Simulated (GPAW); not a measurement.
Input of a GPAW 26.7.0 run:

run.py

```python
import numpy as np
from ase.dft.bandgap import bandgap
from ase.io import read, write
from ase.units import GPa
from gpaw import GPAW, PW
from gpaw.spinorbit import soc_eigenstates

atoms = read('POSCAR')

calc = GPAW(mode=PW(600),
            xc='PBE',
            kpts={'size': (8, 8, 8), 'gamma': True},
            occupations={'name': 'fermi-dirac', 'width': 0.05},
            nbands=11,
            convergence={'density': 1e-05, 'energy': 1e-05},
            maxiter=150,
            txt='gpaw.txt')
atoms.calc = calc
energy = atoms.get_potential_energy()
forces = atoms.get_forces()
stress = atoms.get_stress()
calc.write('gs.gpw')
write('result.traj', atoms)
print(f'Energy: {energy:.6f} eV')
print('Forces (eV/A):')
print(forces.round(4))
print('Stress (GPa):', (stress / GPa).round(3))
print('Fermi level:', round(calc.get_fermi_level(), 4), 'eV')
print(f'Gap: {bandgap(calc)[0]:.4f} eV, direct: {bandgap(calc, direct=True)[0]:.4f} eV')

path = atoms.cell.bandpath('GXWKGLUWLK,UX', npoints=100, eps=1e-4)
bs_calc = calc.fixed_density(kpts=path, symmetry='off', nbands=21,
                             convergence={'bands': 'CBM+6.0', 'eigenstates': 1e-6}, txt='bands.txt')
bs = bs_calc.band_structure()
bs.write('bs.json')
print(f'Gap on the path: {bandgap(bs_calc)[0]:.4f} eV')

soc = soc_eigenstates(bs_calc, theta=90, phi=0)
np.savetxt('soc_bands.dat', soc.eigenvalues(), fmt='%.4f')
mesh = soc_eigenstates('gs.gpw', theta=90, phi=0)
np.savetxt('soc_mesh.dat', mesh.eigenvalues(), fmt='%.4f')
print('Fermi level with spin-orbit coupling:', round(mesh.fermi_level, 4), 'eV')
```

POSCAR

```
AlAs
1.0
    0.0000000000      2.8304000000      2.8304000000
    2.8304000000      0.0000000000      2.8304000000
    2.8304000000      2.8304000000      0.0000000000
As Al
1 1
Direct
    0.7500000000      0.7500000000      0.7500000000
    0.0000000000      0.0000000000      0.0000000000
```

Potentials or basis: GPAW PAW data sets (gpaw-data 1.2.1), pw.

Command:

```sh
$ OMP_NUM_THREADS=1 python run.py
```

Question: Predict the band gap on the k mesh.

Answer: 1.33 eV, indirect (least direct gap 1.96 eV).

Question: What does it give for the band gap along the path?

Answer: 1.33 eV, indirect (least direct gap 1.96 eV).

Question: Estimate the pressure.

Answer: 2.9 GPa.

Levels at the corners of the path, in eV from the valence-band top:
```tsv
point	band 4	band 5	band 6	band 7	band 8	band 9	band 10	band 11	band 12	band 13
Γ	-0.31	0.00	0.00	0.00	0.00	1.96	1.96	4.17	4.17	4.20
X	-5.53	-2.34	-2.34	-2.21	-2.21	1.33	1.33	2.19	2.19	10.17
W	-5.16	-3.35	-3.22	-2.92	-2.92	4.22	4.23	5.49	5.61	5.61
K	-5.25	-3.56	-3.47	-1.90	-1.90	2.13	2.14	4.85	4.90	8.07
Γ	-0.31	0.00	0.00	0.00	0.00	1.96	1.96	4.17	4.17	4.20
L	-5.67	-1.02	-1.02	-0.84	-0.84	2.04	2.04	4.57	4.57	4.59
U	-5.25	-3.56	-3.47	-1.90	-1.90	2.13	2.14	4.85	4.90	8.07
W	-5.16	-3.35	-3.22	-2.92	-2.92	4.22	4.23	5.49	5.61	5.61
L	-5.67	-1.02	-1.02	-0.84	-0.84	2.04	2.04	4.57	4.57	4.59
K	-5.25	-3.56	-3.47	-1.90	-1.90	2.13	2.14	4.85	4.90	8.07
U	-5.25	-3.56	-3.47	-1.90	-1.90	2.13	2.14	4.85	4.90	8.07
X	-5.53	-2.34	-2.34	-2.21	-2.21	1.33	1.33	2.19	2.19	10.17
```

Caveat: spin-orbit coupling was added after a scalar SCF, so levels and gaps hold it while energy, forces, pressure and moments don't; this program's spin-orbit splittings come out too wide for heavy elements. PBE gaps usually lie below the measured ones, often by a third to a half.

The PBE band structure behind this (2 atoms in its input) took 13 s on one thread of AMD EPYC 9R45 (Zen 5). The host was shared, so the time is rough.
